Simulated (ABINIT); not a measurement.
Wanted: the native input for an ABINIT 10.8.3 (patched build) run.

```yaml
Task: band structure
Functional: r2SCAN
Potentials_or_basis: JTH PAW PBE v2.0
Cutoff: 762 eV
k_mesh: 3 × 3 × 4
Occupations: fermi-dirac, width 0.05 eV
Spin: no spin polarisation
Fine-grid_cutoff: 1360.57 eV
```

WO3:

```
CELL_PARAMETERS angstrom
5.30310 0.00000 0.00000
0.00000 5.30310 0.00000
0.00000 0.00000 3.93480
ATOMIC_POSITIONS crystal
W 0.00000 0.50000 0.06640
W 0.50000 0.00000 0.93360
O 0.00000 0.50000 0.50600
O 0.50000 0.00000 0.49400
O 0.25000 0.25000 0.00000
O 0.75000 0.25000 0.00000
O 0.75000 0.75000 0.00000
O 0.25000 0.75000 0.00000
```

These files were run (other wordings do the same):

run.abi

```
# Datasets: ground state, then fixed potential
ndtset 2

# Pseudopotentials
pp_dirpath "./"
pseudos "W.GGA_PBE-JTH.xml, O.GGA_PBE-JTH.xml"

# Structure
acell 5.3031 5.3031 3.9348 Angstrom
rprim
     1.0000000000     0.0000000000     0.0000000000
     0.0000000000     1.0000000000     0.0000000000
     0.0000000000     0.0000000000     1.0000000000
ntypat 2
znucl 74 8
natom 8
typat 1 1 2 2 2 2 2 2
xcart
     0.0000000000     5.0107033058     0.4937301052
     5.0107033058     0.0000000000     6.9419642500
     0.0000000000     5.0107033058     3.7624613437
     5.0107033058     0.0000000000     3.6732330115
     2.5053516529     2.5053516529     0.0000000000
     7.5160549586     2.5053516529     0.0000000000
     7.5160549586     7.5160549586     0.0000000000
     2.5053516529     7.5160549586     0.0000000000

# Plane-wave basis
ecut 28.0
pawecutdg 50.0
pawovlp 30

# Exchange and correlation
ixc -497498
usekden 1
pawxcdev 0

# Bands and occupations
occopt 3
tsmear 0.00183747

# SCF cycle
nstep 100

# Output
iomode 3
prtwf 0
prteig 0
prtebands 0
prtden1 1
prtkden1 1

# Dataset 1
kptopt1 1
ngkpt1 3 3 4
nshiftk1 1
shiftk1 0.0 0.0 0.0
nband1 39
tolvrs1 1.0e-7

# Dataset 2: bands along G-X-M-G-Z-R-A-Z
iscf2 -2
getden2 1
getkden2 1
nband2 45
nbdbuf2 4
tolwfr2 1.0e-11
kptopt2 -7
ndivsm2 5
prteig2 1
kptbounds2
     0.0000000000     0.0000000000     0.0000000000
     0.0000000000     0.5000000000     0.0000000000
     0.5000000000     0.5000000000     0.0000000000
     0.0000000000     0.0000000000     0.0000000000
     0.0000000000     0.0000000000     0.5000000000
     0.0000000000     0.5000000000     0.5000000000
     0.5000000000     0.5000000000     0.5000000000
     0.0000000000     0.0000000000     0.5000000000
```

Potentials or basis: JTH PAW PBE v2.0.

Launch:

```console
$ abinit run.abi > log 2>&1
```

It gave:

The pressure is 1.9 GPa. The largest force is 0.644 eV/Å, the band gap on the k mesh is 0.92 eV, indirect (least direct gap 0.92 eV) and the band gap along the path is 0.92 eV, indirect (least direct gap 0.92 eV).

Caveat: the PAW data sets were made with another functional, which shifts forces and pressure a little; spin-orbit coupling is left out, which moves the levels of the heavy elements; the cell was measured hot, at 1200 K; the atomic spheres overlap.

Run time: 11 min on 1 thread of Arm Neoverse V2 (shared host), peak memory 0.37 GiB.
